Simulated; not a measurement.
## Sr$_{2}$MgReO$_{6}$ in the program, relaxation

Launch command:

```bash
dft run input.yaml --threads 2 --pin off --max-ram 3584MiB --backend cpu --events-out ev --progress --plain --runs-dir out
```

input.yaml:

```yaml
crystal:
  lattice:
    - [0.0, 5.600173, 0.0]
    - [5.600173, 0.0, 0.0]
    - [2.800086, 2.800086, -3.982487]
  atoms:
    - { symbol: Re, position: [0.0, 0.0, 0.0] }
    - { symbol: O, position: [0.2466, 0.2466, 0.0] }
    - { symbol: O, position: [0.2466, 0.7534, 0.0] }
    - { symbol: O, position: [0.7534, 0.7534, 0.0] }
    - { symbol: O, position: [0.7534, 0.2466, 0.0] }
    - { symbol: Mg, position: [0.5, 0.5, 0.0] }
    - { symbol: O, position: [0.2471, 0.2471, 0.5058] }
    - { symbol: O, position: [0.7529, 0.7529, 0.4942] }
    - { symbol: Sr, position: [0.75, 0.25, 0.5] }
    - { symbol: Sr, position: [0.25, 0.75, 0.5] }
  symmetry: { tolerance: 0.0003 }
kpoints:
  mp_grid: { grid: [6, 6, 6], shift: [0, 0, 0] }
magnetization:
  spin_polarized: false
scf:
  occupations: { method: fermi_dirac, width: 0.121 }
  lower_state_search: "off"
hamiltonian:
  pseudopotentials: { kind: paw }
  xc: pbe
basis:
  ecutwfc: 420
  fft_grid_basis: typed
relax:
  max_steps: 40
  cell: { p_target: 0.0 }
output:
  forces: true
  stress: true
  eigenvalues: true
  bader: false
  populations: true
  elf: true
  write_potential: true
  volumetric_format: npy
  dos:
    e_range: [-12, 8]
    de: 0.05
    projected: { site_lists: { Mg: [Mg], O: [O], Re: [Re], Sr: [Sr] } }
  write_density: true
checkpoint:
  read: saved_state
```

Origin of the cell: a database entry, scaled a little.

The saved state is a converged single point of the same cell.

Output (shortened):

```
Pseudopotentials: kind: paw
Pseudopotential: Re, paw, valence charge 15, recommended cutoff 420 eV (normal), Re.paw
Pseudopotential: O, paw, valence charge 6, recommended cutoff 420 eV (normal), O.paw
Pseudopotential: Mg, paw, valence charge 10, recommended cutoff 420 eV (normal), Mg.paw
Pseudopotential: Sr, paw, valence charge 10, recommended cutoff 420 eV (normal), Sr.paw
Functional definition: PBE
  exchange = pbe_x(kappa = kappa, mu = beta*pi^2/3)
  correlation = pbe_c(beta = beta)
Crystal: 10 atoms, lattice volume = 124.899 Å³
Basis set: ecut = 420 eV, 2429 PW (Γ), exchange–correlation on 80×80×80 points (8 copies of the dense FFT grid, shifted against one another)
Bands: 51, of which v1, the nominal top of the filled ones, is band 41 counted from 1 (40 counted from 0)
[… 12 lines left out …]
Initial density: read from a saved state, or passed on in memory by an earlier SCF of this step, an earlier step, the calling program or the single point that the run made first
Functional: x = pbe(κ = 0.804, μ = 0.219515), c = pbe(β = 0.066725)
SCF iter   1: F=—  HF=-23294.697197 eV  Δρ=5.14e-4  dr2=1.68e-4
SCF iter   2: F=—  HF=-23294.697678 eV  Δρ=2.66e-4  dr2=4.85e-5
SCF iter   3: F=—  HF=-23294.697932 eV  Δρ=4.12e-5  dr2=2.12e-6
SCF iter   4: F=—  HF=-23294.697934 eV  Δρ=1.20e-5  dr2=1.68e-7
SCF iter   5: F=-23294.697934 eV  HF=-23294.697934 eV  Δρ=2.62e-6  dr2=1.64e-8
SCF iter   6: F=-23294.697934 eV  HF=-23294.697934 eV  Δρ=1.16e-6  dr2=2.88e-9
relax step   1: F+E_penalty+E_count = -23294.697934 eV  Δ(F+E_penalty+E_count) = +0.000e0 eV  max|allowed force component| = 1.478e0 eV/Å  Δτ_max = 0.0000 Å  P = -2.124 GPa  Ω = 124.899 Å³  ( […]
relax step   2: F+E_penalty+E_count = -23294.851185 eV  Δ(F+E_penalty+E_count) = -1.533e-1 eV  max|allowed force component| = 2.081e-1 eV/Å  Δτ_max = 0.0330 Å  P = +1.898 GPa  Ω = 123.822 Å³ […]
relax step   3: F+E_penalty+E_count = -23294.860107 eV  Δ(F+E_penalty+E_count) = -8.921e-3 eV  max|allowed force component| = 1.652e-2 eV/Å  Δτ_max = 0.0105 Å  P = -0.193 GPa  Ω = 126.016 Å³ […]
relax step   4: F+E_penalty+E_count = -23294.860874 eV  Δ(F+E_penalty+E_count) = -7.675e-4 eV  max|allowed force component| = 5.087e-3 eV/Å  Δτ_max = 0.0004 Å  P = -0.001 GPa  Ω = 125.848 Å³ […]
relax step   5: F+E_penalty+E_count = -23294.860990 eV  Δ(F+E_penalty+E_count) = -1.156e-4 eV  max|allowed force component| = 1.061e-3 eV/Å  Δτ_max = 0.0001 Å  P = +0.019 GPa  Ω = 125.824 Å³ […]
relax step   6: F+E_penalty+E_count = -23294.864441 eV  Δ(F+E_penalty+E_count) = -3.451e-3 eV  max|allowed force component| = 9.007e-4 eV/Å  Δτ_max = 0.0000 Å  P = +0.070 GPa  Ω = 125.824 Å³  stress off target by 1.00e-1 GPa […]
relax step   7: F+E_penalty+E_count = -23294.864248 eV  Δ(F+E_penalty+E_count) = +1.937e-4 eV  max|allowed force component| = 2.131e-4 eV/Å  Δτ_max = 0.0003 Å  P = +0.002 GPa  Ω = 125.886 Å³ […]
relax step   8: F+E_penalty+E_count = -23294.864373 eV  Δ(F+E_penalty+E_count) = -1.250e-4 eV  max|allowed force component| = 2.435e-4 eV/Å  Δτ_max = 0.0000 Å  P = +0.003 GPa  Ω = 125.886 Å³  stress off target by 4.87e-3 GPa […]
SCF 8 converged in 9 iterations: F = -23294.864373 eV  dr2 = 4.67e-15
basis re-selected at this cell: Δ(F+E_penalty+E_count) = -1.250e-4 eV, ΔP = +0.001 GPa vs the last step (what re-selecting the basis moved, of the pressure what is left beyond the Pulay corre […]
SCF converged after 9 iterations
Free energy (F): -23294.864373 eV
Harris-Foulkes:  -23294.864373 eV  (|F-HF|=3.64e-12)
Internal energy: -23294.663363 eV  (E = F + TS)
E sigma→0 (E₀):  -23294.763868 eV
Entropy (-TS):   -0.201009 eV (-20.101 meV/atom)
Fermi energy:    11.557677 eV
--- Per-component energies (eV) ---
  E_band       = -642.220964
  E_kinetic    = 2161.167748
  E_local      = -5949.969412  (includes V_loc(G=0)·N_el)
  E_nonlocal   = 831.559092
  E_hartree    = 2006.809407
  E_xc         = -1226.051976
  E_vxc        = -1235.184740  (∫ρ·V_xc dr)
  E_paw        = -15286.668143  (= ΣΔE_a)
  E_vpaw       = -463.427197  (= ΣTr[D̂ρ^β])
  E_aug_tail   = 0.014731  (compensation charges beyond the density's cutoff)
  E_ewald      = -5831.524810
  E_smearing   = -0.201009  (= −TS)
  Σ components = -23294.864373   (vs F -23294.864373, Δ=0.00e0)
--- Forces (eV/Å), atoms counted from 1 ---
  atom   1  Re    -0.000000     0.000000     0.000000
  atom   2  O     -0.000120    -0.000120     0.000000
  atom   3  O      0.000120    -0.000120    -0.000000
  atom   4  O      0.000120     0.000120    -0.000000
  atom   5  O     -0.000120     0.000120     0.000000
  atom   6  Mg     0.000000     0.000000     0.000000
  atom   7  O      0.000000     0.000000     0.000243
  atom   8  O     -0.000000    -0.000000    -0.000243
  atom   9  Sr     0.000000    -0.000000    -0.000000
  atom  10  Sr    -0.000000     0.000000     0.000000
  max |Σ_I F_I| component: 1.71e-17 eV/Å
--- Stress (GPa, compression-positive) ---
        0.004873      -0.000000      -0.000000
       -0.000000       0.004873      -0.000000
       -0.000000      -0.000000      -0.000740
  P = ⅓ Tr σ = 0.0030 GPa (0.030 kbar)
--- Relaxed structure (6 steps of the walk, 6 accepted, 2 SCFs on fresh bases) ---
  F+E_penalty+E_count = -23294.864373 eV   max|allowed force component| = 2.435e-4 eV/Å   (the final SCF, on the basis selected at the relaxed cell)
  cell:  # Å, volume = 125.8864 Å³
    - [-1.108e-14, 5.625463, -3.531e-7]
    - [5.625463, -1.108e-14, -3.531e-7]
    - [2.812731, 2.812731, -3.977978]
  atoms:
    - { symbol: Re, position: [-1.929e-19, 0.0, 1.715e-19] }
    - { symbol: O, position: [0.241714, 0.241714, 0.0] }
    - { symbol: O, position: [0.241714, 0.758286, -5.187e-19] }
    - { symbol: O, position: [0.758286, 0.758286, 2.962e-19] }
    - { symbol: O, position: [0.758286, 0.241714, 8.617e-19] }
    - { symbol: Mg, position: [0.500000, 0.500000, 1.714e-19] }
    - { symbol: O, position: [0.241707, 0.241707, 0.516586] }
    - { symbol: O, position: [0.758293, 0.758293, 0.483414] }
    - { symbol: Sr, position: [0.750000, 0.25, 0.500000] }
    - { symbol: Sr, position: [0.25, 0.750000, 0.500000] }
--- Löwdin populations: 10 sites ---
  site symbol       q [e]
     0     Re     13.3023
     1      O      6.9802
     2      O      6.9802
     3      O      6.9802
     4      O      6.9802
     5     Mg      8.4286
     6      O      6.9802
     7      O      6.9802
     8     Sr      8.3054
     9     Sr      8.3054
  spilling = 0.009592 (of n_electrons = 81.000000)
```

Before:

Space group I4/mmm (No. 139); the run's cell has a = 5.600 Å, b = 5.600 Å, c = 5.616 Å, α = 60.09°, β = 60.09°, γ = 90.00°. Shortest distances: O–Re 1.95 Å, Mg–O 2.01 Å, O–O 2.76 Å, O–Sr 2.80 Å, Re–Sr 3.44 Å, Mg–Sr 3.44 Å.

After:

Space group Fm-3m (No. 225); the run's cell has a = 5.625 Å, b = 5.625 Å, c = 5.626 Å, α = 60.00°, β = 60.00°, γ = 90.00°. Shortest distances: O–Re 1.92 Å, Mg–O 2.05 Å, O–O 2.72 Å, O–Sr 2.81 Å, Mg–Sr 3.44 Å, Re–Sr 3.44 Å.

```
Free energy lowered by                                                                 : 16.6 meV/atom
Volume change                                                                          : 0.79 %
Final pressure                                                                         : 0.00 GPa
Relaxation steps listed                                                                : 8
Formation energy (elements under the same functional, gases as molecules, uncorrected) : -2.463 eV/atom
```

Caveats: no moments, though an odd count or open d shells may carry them; no spin-orbit coupling, though heavy elements are present; the relaxation held the start's symmetry, so the end may be a saddle point.

The run took 96 s of wall time on 2 CPU thread(s) of a shared host, from a saved density.
